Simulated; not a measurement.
# Defects and dopants in MgO

Calculated with a plane-wave PAW code (scalar-relativistic, PAW set soft_2), not measured. The host crystal, relaxed (Kohn–Sham gap 4.62 eV):

```cif
data_structure
_symmetry_space_group_name_H-M 'P 1'
_symmetry_Int_Tables_number 1
_cell_length_a 2.9798
_cell_length_b 2.9798
_cell_length_c 2.9798
_cell_angle_alpha 60.000
_cell_angle_beta 60.000
_cell_angle_gamma 60.000
_cell_volume 18.71
loop_
_atom_site_label
_atom_site_type_symbol
_atom_site_fract_x
_atom_site_fract_y
_atom_site_fract_z
_atom_site_occupancy
Mg1 Mg 0.00000 0.00000 0.00000 1
O1 O 0.50000 0.50000 0.50000 1
```

Atoms are relaxed in small periodic supercells at the host's cell. Formation energies are those of the neutral defect, with atoms from and to the elements' standard states and no corrections; they are left out where an element with a U changes, an open 4f shell is known to end too high at times, atoms moved far or the cell holds a carrier in a band. Levels (charge-transition levels between lowest states, in eV over the host's valence band top) are given only between neighbouring charges that were both run, relaxed alike and hold no carrier in the host's bands; gaps are mostly too small at this level of theory, and levels shift with them. Distances are those to the atoms of the nearest element, out to 1.25 times the shortest (mean and range); atoms of other elements can lie among them. They are left out where the atom moved off its site or the cell is too small to hold the shell. Moments under 0.05 μB aren't shown.

```
         defect  method  host atoms  formation energy (eV)  moment on the added atom (μB)  nearest element, host → defect (Å)  levels (eV)  notes
Li on a Mg site  PBEsol          32                      –                              –                    6 O: 2.11 → 2.15            –      c
 B on a Mg site  PBEsol          32                      –                              ?                                   ?            –      a
Na on a Mg site  PBEsol          32                      –                              –                    6 O: 2.11 → 2.21            –      c
 S on an O site  PBEsol          32                   5.38                              –                   6 Mg: 2.11 → 2.26            –      –
 K on a Mg site  PBEsol          32                      –                              –                    6 O: 2.11 → 2.28            –      c
Ca on a Mg site  PBEsol          32                   0.41                              –                    6 O: 2.11 → 2.20            –      –
Cu on a Mg site  PBEsol          32                   5.08                           0.61                    6 O: 2.11 → 2.13            –      b
Zn on a Mg site  PBEsol          32                   2.78                              –                    6 O: 2.11 → 2.13            –      –
Ga on a Mg site  PBEsol          32                   4.60                           0.22                    6 O: 2.11 → 2.17  (+1/0) 4.52      –
```

Notes: a, a small atom held on a large site by symmetry is probably on a saddle, so no energy is given; b, the neutral cell has a partly filled level in the gap; c, the neutral cell holds a carrier in a band of the host.

Task: What does the calculation give for the withheld row?

Result: moment on the added atom (μB): 0.40; nearest element, host → defect (Å): 6 O: 2.11 → 2.08.

Among the PBEsol rows the formation energy rises in the order Ca on a Mg site (0.41), Zn on a Mg site (2.78), Ga on a Mg site (4.60), Cu on a Mg site (5.08), S on an O site (5.38).

Caveats: atoms kept the symmetry of the start, so a distorted state could lie lower; small cells.

Cost: 33 of the runs behind this took 0.62 to 20 s of wall time each (median 3.8 s), on 8 threads of Arm Neoverse V1. For example: PBEsol single point (5 runs, 32 atoms), 1.3 to 2.6 s each; PBEsol cell relaxation (5 runs, 2 atoms), 1.4 to 1.6 s each; PBEsol phonon run (3 runs), 4 to 4.1 s each; PBEsol relaxation (15 runs, 32 atoms), 3 to 20 s each. Launch command: `dft run input.yaml --threads 8 --pin off --max-ram 16384MiB --backend cpu --events-out ev --progress --plain --runs-dir out`. This isn't a like-for-like benchmark. The machines were shared with other jobs. The program was a development build.
